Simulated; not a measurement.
EuO under changes of volume

One of the cells (17.013 Å³/atom); the others are scaled copies at fixed shape and fractional positions:

```
Eu O
1.0
     0.00000    2.57195    2.57195
     2.57195    0.00000    2.57195
     2.57195    2.57195    0.00000
Eu O
1 1
Direct
  0.00000 0.00000 0.00000
  0.50000 0.50000 0.50000
```

```yaml
Program: an electronic-structure code
Functional: LDA
Potentials_or_basis: built-in PAW
Cutoff: "420 eV (not typed: the program's choice for these potentials)"
k_mesh: 9 × 9 × 9
Occupations: fermi-dirac, width 0.05 eV
Spin: collinear spin, ferromagnetic start
Starting_moments: "[7.0, 0.0] μB"
```

```tsv
volume (Å³/atom)	energy over the lowest point (meV/atom)	pressure (GPa)	moment (μB per cell)
15.992	0.00	-8.7	6.87
16.333	20.23	-10.3	6.89
16.673	43.59	-11.8	6.91
17.013	69.70	-13.0	6.93
17.354	98.38	-14.1	6.94
17.694	?	?	?
18.034	162.06	-15.9	6.96
```

Problem. What does the run at 17.694 Å³/atom give?

Solution. Energy over the lowest point 129.26 meV/atom; pressure -15.1 GPa; moment 6.95 μB per cell.

Worked out: A Birch-Murnaghan fit of order 3 (a polynomial in V^(-2/3)) to the other rows has no minimum within the range. It gives 129.23 meV/atom at 17.694 Å³/atom, against the run's 129.26, and -dE/dV = -15.0 GPa, against -15.1. A parabola through the other rows of the moment, of slope 0.0277 μB per Å³/atom there, gives 6.95 μB, against the run's 6.95.

Energies are extrapolated to zero smearing.

Caveats: a cell with one magnetic atom can't hold antiferromagnetic order, which such compounds often take; without U or exact exchange the f levels are misplaced, which can close gaps and shift moments and volumes; the PAW data sets come from PBE, with cores solved anew for the run's functional, which leaves a small shift of forces and pressure.

Cost: 7 timed runs behind this (LDA single point; inputs of 2 atoms) took 3.6 to 4.8 s of wall time each (median 4.2 s), on one thread of Intel Xeon at 2.3 GHz. Launch command: `dft run input.yaml --threads 1 --pin off --max-ram 3584MiB --backend cpu --events-out ev --progress --plain --runs-dir out`. The hosts were shared with other jobs. The program was a development build.
